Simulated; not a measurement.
The system is GdSi2Rh2.

```
Gd Rh Si
1.0
    -2.02712    2.02712    5.00637
     2.02712   -2.02712    5.00637
     2.02712    2.02712   -5.00637
Gd Rh Si
1 2 2
Direct
  0.00000 0.00000 0.00000
  0.25000 0.75000 0.50000
  0.75000 0.25000 0.50000
  0.37687 0.37687 0.00000
  0.62313 0.62313 0.00000
```

The cell is a database's computed one.

Base run:

| Property | Result |
| --- | --- |
| Program | unnamed code |
| Functional | r2SCAN |
| Potentials or basis | built-in PAW |
| Cutoff | 500 eV |
| Density cutoff | 2000 eV |
| k mesh | 9 × 9 × 9 |
| Occupations | fermi-dirac, width 0.05 eV |
| Spin | collinear spin, ferromagnetic start |
| Starting moments | [7.0, 0.6, 0.6, 0.0, 0.0] μB |

Its results: band gap on the k mesh none (metal or under the smearing width); pressure -0.3 GPa; net moment 7.24 μB per cell; site moments Gd +7.09; Rh +0.01; Si -0.01 μB; largest force 0.066 eV/Å.

Q: The run is repeated on the same cell with these changes: functional from r2SCAN to PBEsol; potentials or basis from built-in PAW to built-in PAW earlier set; cutoff from 500 eV to 640 eV; density cutoff from 2000 eV to 5120 eV. What comes out?

A: Band gap on the k mesh none (metal or under the smearing width); pressure -3.2 GPa; net moment 7.12 μB per cell; site moments Gd +6.98; Rh +0.02; Si -0.00 μB; largest force 0.046 eV/Å.

Caveats: spin-orbit coupling is left out, which moves the levels of the heavy elements; without U or exact exchange the f levels are misplaced, which can close gaps and shift moments and volumes; the PAW data sets come from PBE, with cores solved anew for the run's functional, which leaves a small shift of forces and pressure; the magnetic or orbital state may not be the lowest (some runs).

Not every run made on this cell is shown here.

Wall times with 5 atoms in the input: PBEsol band structure, 76 s on 2 threads of Arm Neoverse V1; r2SCAN band structure, 84 s on 2 threads of Arm Neoverse V2. Launch command: `dft run input.yaml --threads 2 --pin off --max-ram 5632MiB --backend cpu --events-out ev --progress --plain --runs-dir out`. This isn't a like-for-like benchmark. The hosts were shared, and the program was a development build.
